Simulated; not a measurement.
Crystal: YNiC2.

```
Y Ni C
1.0
     3.61052    0.00000    0.00000
     0.00000    2.24280    2.99123
     0.00000   -2.24280    2.99123
Y Ni C
1 1 2
Direct
  0.00000 0.00314 0.00314
  0.50000 0.61343 0.61343
  0.50000 0.15059 0.45584
  0.50000 0.45584 0.15059
```

The cell is a database's computed one.

Base run:

| Property | Result |
| --- | --- |
| Program | unnamed code |
| Functional | LDA |
| Potentials or basis | built-in PAW |
| Cutoff | 420 eV |
| Density cutoff | 1680 eV |
| k mesh | 5 × 6 × 6 |
| Occupations | fermi-dirac, width 0.05 eV |
| Spin | non-collinear spin, ferromagnetic start, spin-orbit coupling |
| Starting moments | [[0.0, 0.0, 0.0], [0.0, 0.0, 1.0], [0.0, 0.0, 0.0], [0.0, 0.0, 0.0]] μB |

Its results: band gap on the k mesh none (metal or under the smearing width); pressure -8.4 GPa; net moment 0.00 μB per cell; largest force 0.173 eV/Å.

Task: The run is repeated on the same cell with these changes: functional from LDA to r2SCAN; cutoff from 420 eV to 500 eV; density cutoff from 1680 eV to 2000 eV. What comes out?

Result: Band gap on the k mesh none (metal or under the smearing width); pressure -0.3 GPa; net moment 0.00 μB per cell; largest force 0.171 eV/Å.

Caveats: the PAW data sets come from PBE, with cores solved anew for the run's functional, which leaves a small shift of forces and pressure; the magnetic or orbital state may not be the lowest (some runs).

Not every run made on this cell is shown here.

Wall time of the runs with 4 atoms in the input: LDA band structure with spin-orbit coupling, 40 s on 2 threads of Intel Xeon Platinum 8488C (Sapphire Rapids); r2SCAN band structure with spin-orbit coupling, 7.3 min on one thread of Intel Xeon at 2.3 GHz. Each time covers all that its run computed. The hosts were shared, and the program was a development build.
